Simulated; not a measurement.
A run of the program:

File input.yaml:

```yaml
crystal:
  lattice:
    - [0.0, 3.1995, 3.1995]
    - [3.1995, 0.0, 3.1995]
    - [3.1995, 3.1995, 0.0]
  atoms:
    - { symbol: Ce, position: [0.0, 0.0, 0.0], spin: 1.0 }
    - { symbol: Sb, position: [0.5, 0.5, 0.5] }
hamiltonian:
  xc: rpbe
  pseudopotentials: { kind: paw }
magnetization:
  spin_polarized: true
kpoints:
  mp_grid: { grid: [7, 7, 7] }
  band_path:
    path:
      - [[0.0, 0.0, 0.0], [0.5, 0.0, 0.5], [0.5, 0.25, 0.75], [0.375, 0.375, 0.75], [0.0, 0.0, 0.0], [0.5, 0.5, 0.5], [0.625, 0.25, 0.625], [0.5, 0.25, 0.75], [0.5, 0.5, 0.5], [0.375, 0.375, 0.75]]
      - [[0.625, 0.25, 0.625], [0.5, 0.0, 0.5]]
    npoints: 14
scf:
  occupations: { method: fermi_dirac, width: 0.05 }
  n_extra_bands: 6
output:
  forces: true
  stress: true
  eigenvalues: true
  fatbands: false
```

Potentials or basis: built-in PAW.

The run is started by

```sh
$ dft run input.yaml --threads 2 --pin off --max-ram 5632MiB --backend cpu --events-out ev --progress --plain --runs-dir out
```

Hardware: 2 threads of Arm Neoverse V2 (shared host).

Question: How long does it take, and how much memory?

Answer: It took 8 s on 2 threads of Arm Neoverse V2 (shared host), peak memory 0.49 GiB. Counts: scf iterations 19, plane waves 1243, k points 20, bands 20.
